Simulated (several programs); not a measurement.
**ZnSnP2 (P-4m2) from semi-empirical methods to plane-wave DFT**

A 4-atom cell of ZnSnP2 (P-4m2) from a materials database, relaxed with r2SCAN in the unnamed code, was computed with several methods. The symmetry is P-4m2 (No. 115, tetragonal); conventional cell a = 4.005 Å, c = 5.630 Å, 22.58 Å³ an atom. Around Zn lie 4 P at 2.38 Å; around Sn lie 4 P at 2.52 Å; around P lie 2 Zn at 2.38 Å and 2 Sn at 2.52 Å. No spin polarisation and no zero-point or thermal motion.

```
Zn Sn P
1.0
     4.00522    0.00000    0.00000
     0.00000    4.00522    0.00000
     0.00000    0.00000    5.62996
Zn Sn P
1 1 2
Direct
  0.00000 0.00000 0.00000
  0.50000 0.50000 0.50000
  0.00000 0.50000 0.22692
  0.50000 0.00000 0.77308
```

Gaps and times are for a single point on this cell; volume and bulk modulus come from each method's own relaxation or energy curve at fixed shape, which is too stiff where a cell has free coordinates or axes. Times are rough, from shared hosts (AMD EPYC 7R43 64-Core Processor; Arm Neoverse V1; Arm Neoverse V2). A dagger marks a closed or tiny gap in a crystal that DFT finds insulating: a failure of the method or a wrong SCF state. A double dagger marks a value from a curve with shape and coordinates held. PM6 (MOPAC), PM7 (MOPAC), GFN1-xTB (tblite), GFN2-xTB (tblite) treat a cluster of cells at its zone centre, which samples few k points: where these miss a band edge, the gap comes out too large for that reason alone. Gaps from k meshes are read at a limited set of points (mesh, symmetry points, PBE's band edges), so each method's own least gap may be somewhat smaller. xTB and the PM methods were fitted mostly to molecules, and can miss a solid's gap by electronvolts. Minimal bases can be far off for gaps. Times of the plane-wave ladder aren't listed, since it ran on unlike processors and cards. GLLB-SC's gap includes the derivative discontinuity. G0W0 is at finite bands, cutoff and mesh. d marks a direct gap, i an indirect one (no mark: not told apart), a dash a value that wasn't computed or didn't pass its checks.

| method | kind | gap (eV) | own volume (Å³/atom) | bulk modulus (GPa) | atoms computed | processor time |
| --- | --- | --- | --- | --- | --- | --- |
| PBEsol | semilocal | – | 22.26 | – | 4 | – |
| light PBE (260 eV and a coarse mesh) | light plane-wave | 0.52 i | – | – | 4 | 1.2 s |
| GFN1-xTB (tblite) | tight binding | 0.08† | – | – | cluster | – |
| PM7 (MOPAC) | semi-empirical | 5.63 | – | – | cluster | – |
| PBE/SZV (CP2K) | small basis | 0.89 d | 24.50‡ | 65‡ | 4 | – |
| PM6 (MOPAC) | semi-empirical | 5.19 | – | – | cluster | – |
| GFN2-xTB (tblite) | tight binding | 0.05† | – | – | cluster | – |
| PBE | semilocal | 0.56 i | 23.21 | 67‡ | 4 | – |
| LDA | semilocal | 0.39 d | 21.69 | – | 4 | – |
| PBE/single zeta (GPAW) | small basis | 0.47 d | – | – | 4 | – |
| PBE/DZVP (CP2K) | small basis | 0.57 i | 23.49‡ | 65‡ | 4 | – |
| r2SCAN | semilocal | 0.86 i | 22.58 | 76‡ | 4 | – |
| GLLB-SC (GPAW) | model potential | 1.24 | – | – | 4 | – |
| PBE+SOC | semilocal | 0.54 i | – | – | 4 | – |
| PBE0 | hybrid | 1.97 i | – | – | 4 | – |
| HSE06 | hybrid | 1.31 i | – | – | 4 | – |
| G0W0@LDA (140 eV screening cutoff) | many-body | 0.96 | – | – | 4 | – |
| G0W0@r2SCAN (140 eV screening cutoff) | many-body | 1.23 | – | – | 4 | – |
| G0W0@HSE06 (140 eV screening cutoff) | many-body | 1.43 | – | – | 4 | – |
| G0W0@PBE (210 eV screening cutoff) | many-body | 1.02 | – | – | 4 | – |

Against HSE06 (1.31 eV) and with closed or daggered gaps left aside, the nearest gap at the points sampled is that of GLLB-SC (GPAW) (-0.07 eV) and the farthest that of PM7 (MOPAC) (+4.32 eV). HSE06 is only a yardstick of convenience, and nearness to it can be luck.

Volumes against r2SCAN's: PBEsol -1.4 %, PBE +2.8 %, LDA -3.9 %.

Only the rows marked +SOC include spin-orbit coupling.
